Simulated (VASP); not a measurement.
A calculation with VASP 6.6.1 of TaRu (ASE script, structure from a P1 CIF):

run.py

```python
from ase.calculators.vasp import Vasp
from ase.dft.bandgap import bandgap
from ase.io import read

atoms = read('TaRu.cif')
calc = Vasp(
    directory='calc',
    xc='pbe',
    pp='PBE',
    setups='gw',
    prec='Accurate',
    encut=550,
    ediff=1e-06,
    ismear=0,
    sigma=0.1,
    lreal=False,
    lasph=True,
    nelm=80,
    algo='Fast',
    isif=2,
    lwave=False,
    lcharg=True,
    lelf=True,
    lvhar=True,
    kpts=[9, 9, 8],
    gamma=True,
)
atoms.calc = calc

print('energy (eV):', atoms.get_potential_energy())
print('free energy (eV):', atoms.get_potential_energy(force_consistent=True))
print('forces (eV/A):')
print(atoms.get_forces())
print('stress (eV/A^3, Voigt):', atoms.get_stress())
print('Fermi level (eV):', calc.get_fermi_level())
gap, top, bottom = bandgap(calc)
print('band gap (eV):', gap, 'from (spin, k, band)', top, 'to', bottom)
```

TaRu.cif

```cif
data_TaRu
_cell_length_a 3.05300000
_cell_length_b 3.05300000
_cell_length_c 3.38900000
_cell_angle_alpha 90.00000000
_cell_angle_beta 90.00000000
_cell_angle_gamma 90.00000000
_space_group_name_H-M_alt 'P1'
_space_group_name_Hall 'P 1'
_space_group_IT_number 1
loop_
_space_group_symop_operation_xyz
'x,y,z'
loop_
_atom_site_label
_atom_site_type_symbol
_atom_site_symmetry_multiplicity
_atom_site_Wyckoff_symbol
_atom_site_fract_x
_atom_site_fract_y
_atom_site_fract_z
_atom_site_occupancy
Ta1 Ta 1 a 0.5000000000 0.5000000000 0.5000000000 1
Ru1 Ru 1 a 0.0000000000 0.0000000000 0.0000000000 1
```

Potentials or basis: VASP PAW PBE potentials, release 64 (Ta_sv_GW, Ru_sv_GW).

Run with:

```sh
$ python run.py
```

Write the same calculation in another form: native input, structure from a POSCAR.

As run:

Contents of INCAR:

```
SYSTEM = TaRu
PREC     = Accurate       ! precision mode
ENCUT    = 550            ! plane-wave cutoff, eV
EDIFF    = 1E-7           ! SCF threshold, eV
ISMEAR   = 0              ! smearing method
SIGMA    = 0.1            ! smearing width, eV
LREAL    = .FALSE.        ! projectors in reciprocal space
LASPH    = .TRUE.         ! aspherical terms in the spheres
NELM     = 100            ! most SCF steps
ALGO     = Fast           ! electronic algorithm
ISIF     = 2              ! what is computed and relaxed
LWAVE    = .FALSE.        ! write WAVECAR
LCHARG   = .FALSE.        ! write CHGCAR
GGA      = PE             ! functional
NBANDS   = 22             ! bands
```

Contents of KPOINTS:

```
regular mesh
0
G
  9 9 8
  0 0 0
```

File POSCAR:

```
TaRu
1.0
    3.0530000000      0.0000000000      0.0000000000
    0.0000000000      3.0530000000      0.0000000000
    0.0000000000      0.0000000000      3.3890000000
Ta Ru
1 1
Cartesian
    1.5265000000      1.5265000000      1.6945000000
    0.0000000000      0.0000000000      0.0000000000
```

Potentials or basis: VASP PAW PBE potentials, release 64 (Ta_sv_GW, Ru_sv_GW).

The run is started by

```bash
$ cat potpaw_PBE.64/Ta_sv_GW/POTCAR potpaw_PBE.64/Ru_sv_GW/POTCAR > POTCAR
$ mpirun -np 1 vasp_std > vasp.out
```

Both were run:

|  | ASE script, structure from a P1 CIF | native input, structure from a POSCAR |
| --- | --- | --- |
| Pressure | 2.0 GPa | 2.0 GPa |
| Band gap on the k mesh | none (metal or under the smearing width) | none (metal or under the smearing width) |

Keys that steer only the numerical path or the files written may differ.

Of two timed runs behind this (PBE single point; inputs of 2 atoms), the shorter took 62 s of wall time and the longer 70 s, on one MPI rank of Intel Xeon Platinum 8488C (Sapphire Rapids). The hosts were shared, so the times are rough.
